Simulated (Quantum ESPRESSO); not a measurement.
Crystal: AlPt3.

```
Pt Al
1.0
     3.88993    0.00000    0.00000
     0.00000    3.88993    0.00000
     0.00000    0.00000    3.88993
Pt Al
3 1
Direct
  0.50000 0.00000 0.50000
  0.50000 0.50000 0.00000
  0.00000 0.50000 0.50000
  0.00000 0.00000 0.00000
```

The cell comes from a database or a generator and needn't be the stable form of this composition.

| Item | Value |
| --- | --- |
| Program | Quantum ESPRESSO 7.5 |
| Task | single point |
| Functional | PBE |
| Potentials or basis | SSSP 1.3 efficiency PBE |
| Cutoff | 748 eV |
| Density cutoff | 5987 eV |
| k mesh | 7 × 7 × 7 |
| Occupations | fermi-dirac, width 0.05 eV |
| Spin | no spin polarisation |

On this cell: pressure 4.8 GPa; largest force zero by symmetry; band gap on the k mesh none (metal or under the smearing width).

The same run follows on a disturbed copy (atoms moved at random, drawn with an rms of 0.05 Å):

```
CELL_PARAMETERS angstrom
3.88993 0.00000 0.00000
0.00000 3.88993 0.00000
0.00000 0.00000 3.88993
ATOMIC_POSITIONS crystal
Pt 0.49540 0.98799 0.50235
Pt 0.49932 0.50867 0.00152
Pt 0.00653 0.49793 0.50912
Al 0.00803 0.99534 0.99411
```

Q: What does the disturbed cell give?

A: The energy (extrapolated to zero smearing) moves by +15.8 meV/atom; pressure 5.6 GPa; largest force 1.204 eV/Å; band gap on the k mesh none (metal or under the smearing width).

Forces in eV/Å, atoms in the order of the input:
```
Pt   0.489  1.089 -0.157
Pt   0.370 -0.789  0.333
Pt  -0.673 -0.468 -0.357
Al  -0.187  0.168  0.180
```

Stress tensor (GPa, compression positive):
```
5.41 0.12 0.02
0.12 5.61 0.03
0.02 0.03 5.76
```

Timing: of two timed runs behind this (PBE single point; inputs of 4 atoms), the shorter took 27 s of wall time and the longer 5.1 min, on 1 to 2 threads or MPI ranks of Arm Neoverse V1 or Intel Xeon Platinum 8375C (Ice Lake). Launch command of the longer: `OMP_NUM_THREADS=1 pw.x -in pw.in > pw.out`. The hosts were shared with other jobs.
